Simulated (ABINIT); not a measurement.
The system is TaSeS.

```xyz
3
Lattice="3.4333 0.0000 0.0000 -1.7167 2.9733 0.0000 0.0000 0.0000 6.3999" Properties=species:S:1:pos:R:3 pbc="T T T"
Ta    0.0000    0.0000    0.0678
Se    1.7167    0.9911    4.7610
S     0.0000    1.9822    1.5712
```

The cell comes from a database or a generator and needn't be the stable form of this composition.

| Quantity | Value |
| --- | --- |
| Program | ABINIT 10.8.3 (patched build) |
| Task | relaxation of cell and atoms |
| Functional | LDA |
| Potentials or basis | JTH PAW LDA v2.0 |
| Cutoff | 544 eV |
| k mesh | 9 × 9 × 4 |
| Occupations | fermi-dirac, width 0.05 eV |
| Spin | no spin polarisation |

At the start: pressure -6.9 GPa; volume 21.78 Å³/atom.

Question: How do energy, volume and symmetry change on relaxing?

Answer: Over 14 steps the energy falls by 41.6 meV/atom and the volume is 19.13 Å³/atom (-12.2 %); space group P3m1 (No. 156, to 0.05 Å).

Step by step:
```csv
step,energy change (eV),largest force (eV/Å),pressure (GPa),volume (Å³)
1,0.0000,0.6420,-6.94,65.33
2,-0.0541,0.2471,-4.26,63.96
3,-0.0815,0.3187,-0.14,62.00
4,-0.0835,0.2827,-0.27,61.95
5,-0.0962,0.0628,-0.53,60.69
6,-0.0978,0.0510,-0.25,60.25
7,-0.1008,0.0608,0.26,59.52
8,-0.1063,0.1054,0.87,58.52
9,-0.1152,0.1592,1.92,56.52
10,-0.1212,0.1239,1.18,56.87
11,-0.1247,0.0728,0.05,57.33
12,-0.1247,0.0456,-0.04,57.42
13,-0.1248,0.0143,-0.04,57.41
14,-0.1248,0.0004,-0.01,57.38
```

Final structure:
```cif
data_structure
_symmetry_space_group_name_H-M 'P 1'
_symmetry_Int_Tables_number 1
_cell_length_a 3.3465
_cell_length_b 3.3465
_cell_length_c 5.9157
_cell_angle_alpha 90.000
_cell_angle_beta 90.000
_cell_angle_gamma 120.000
_cell_volume 57.38
loop_
_atom_site_label
_atom_site_type_symbol
_atom_site_fract_x
_atom_site_fract_y
_atom_site_fract_z
_atom_site_occupancy
Ta1 Ta 0.00000 0.00000 0.01067 1
Se1 Se 0.66667 0.33333 0.72516 1
S1 S 0.33333 0.66667 0.26417 1
```

Cost: the LDA cell relaxation behind this (3 atoms in its input) took 13 min on one thread of Arm Neoverse V1. Launch command: `abinit run.abi > log 2>&1`. The host was shared, so the time is rough.
